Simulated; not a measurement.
Starting structure of a cell relaxation (symmetry kept):

```
CELL_PARAMETERS angstrom
5.00994 -1.73980 0.68419
5.00994 1.73980 0.68419
-1.77390 0.00000 6.85530
ATOMIC_POSITIONS crystal
Mg 0.00000 0.00000 0.00000
V 0.73702 0.73702 0.30823
V 0.26298 0.26298 0.69177
O 0.87451 0.87451 0.20698
O 0.12549 0.12549 0.79302
O 0.78370 0.78370 0.60436
O 0.21630 0.21630 0.39564
O 0.60679 0.60679 0.13500
O 0.39321 0.39321 0.86500
```

Theory: DFT PBE, scalar-relativistic, plane waves, PAW.

Settings: cutoff 420 eV, Γ-centred mesh 8×8×4 on the computed 9-atom cell, Gaussian smearing of 0.02 eV; no spin polarisation.

Task: What does it relax to?

Result: The volume is unchanged to within 0.01 Å³/atom to 13.75 Å³/atom, and the energy changes by under 0.1 meV/atom. Final structure:
Space group C2/m (No. 12). a = 10.113 Å, b = 3.480 Å, c = 7.081 Å, α = 90.00°, β = 96.73°, γ = 90.00°
```json
{"atom": "Mg", "site": "2a", "symmetry": "2/m", "x": "0.0000", "y": "0.0000", "z": "0.0000"}
{"atom": "V", "site": "4i", "symmetry": "m", "x": "0.7370", "y": "0.0000", "z": "0.3082"}
{"atom": "O", "site": "4i", "symmetry": "m", "x": "0.8745", "y": "0.0000", "z": "0.2070"}
{"atom": "O", "site": "4i", "symmetry": "m", "x": "0.7837", "y": "0.0000", "z": "0.6044"}
{"atom": "O", "site": "4i", "symmetry": "m", "x": "0.6068", "y": "0.0000", "z": "0.1350"}
```

Cost: 1 run of about 2 core-minutes, on Arm Neoverse N1 (shared hosts).